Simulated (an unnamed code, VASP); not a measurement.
# LiCl: VASP beside the unnamed code

```
CELL_PARAMETERS angstrom
0.00000 2.53311 2.53311
2.53311 0.00000 2.53311
2.53311 2.53311 0.00000
ATOMIC_POSITIONS crystal
Li 0.00000 0.00000 0.00000
Cl 0.50000 0.50000 0.50000
```

Alike in both runs: functional PBEsol; k mesh 8 × 8 × 8; occupations gaussian, width 0.02 eV; no spin polarisation.

The unnamed code relaxed the structure, and its values are those at the end. VASP's run is a single point on that final structure, the one shown.

```csv
,VASP,unnamed code
version,VASP 6.6.1,unnamed code
potentials or method,"VASP PAW PBE potentials, release 64 (Li_sv, Cl)","scalar-relativistic, plane waves, PAW"
plane-wave cutoff (eV),520,420
valence electrons in the cell,10,10
```

```csv
,VASP,unnamed code,unnamed code less VASP
gap on the k mesh at the Fermi level (eV),6.35,6.34,-0.010
least direct gap on the mesh (eV),6.35,6.34,-0.010
```

 A k mesh can miss the band edges.
